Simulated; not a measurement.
Runs of the program on CsPbCl3. It takes space group Pm-3m (No. 221, cubic). The conventional cell has a = 5.605 Å, b = 5.605 Å, c = 5.605 Å, α = 90.00°, β = 90.00°, γ = 90.00°. Around Pb (site symmetry m-3m) lie 6 Cl at 2.80 Å. Cs (site symmetry m-3m) has 12 Cl at 3.96 Å as nearest neighbours. Cl (site symmetry 4/mmm) is surrounded by 2 Pb at 2.80 Å.

```tsv
task	level	potentials or basis	cutoff (eV)	smearing	basis error allowed	gap on the mesh (eV)	pressure (GPa)
single point	PBEsol	all-electron LAPW, scalar-relativistic	209	fermi-dirac 0.05 eV	0.001 eV/atom	2.85	0.1
phonons	PBEsol	all-electron LAPW, scalar-relativistic	206	fermi-dirac 0.05 eV	0.002 eV/atom	2.85	-
band structure	LDA	all-electron LAPW, scalar-relativistic	193	fermi-dirac 0.05 eV	0.002 eV/atom	-	-1.2
band structure	PBE	all-electron LAPW, scalar-relativistic	193	fermi-dirac 0.05 eV	0.002 eV/atom	-	1.7
band structure	r2SCAN	all-electron LAPW, scalar-relativistic	193	fermi-dirac 0.05 eV	0.002 eV/atom	-	(a)
dielectric tensor	PBEsol	all-electron PAW datasets made for the crystal	270	fixed	-	2.85	-
band structure	PBEsol	all-electron LAPW, scalar-relativistic	193	fermi-dirac 0.05 eV	0.002 eV/atom	-	0.1
```

Alike in all rows: no spin polarisation; cell as given; k mesh 5 × 5 × 5.

Problem. Fill in the values left out.

Solution. (a) 0.9.

Caveats: spin-orbit coupling is left out, which as a rule narrows the gap of such compounds by several tenths of an eV (some runs); an odd mesh through Γ misses points on the zone boundary, where band edges often lie (some runs); some modes are imaginary (some runs).

A k mesh can miss the band edges, and the runs leave out spin-orbit coupling on Cs, Pb.

Not every run made on this cell is shown here.

Run times: 7 timed runs behind this took 8 s to 3.2 min of wall time each (median 11 s), on 4 threads of various AMD EPYC, Arm Neoverse and Intel Xeon processors. Among them: LDA band structure (5 atoms), 8 s; PBEsol band structure (5 atoms), 8.2 s; PBE band structure (5 atoms), 8.6 s; r2SCAN band structure (5 atoms), 11 s; PBEsol single point (5 atoms), 11 s; PBEsol phonon run, 3.2 min. The times give a sense of scale, and aren't a controlled comparison. The hosts were shared, so the times are rough. The program was a development build.
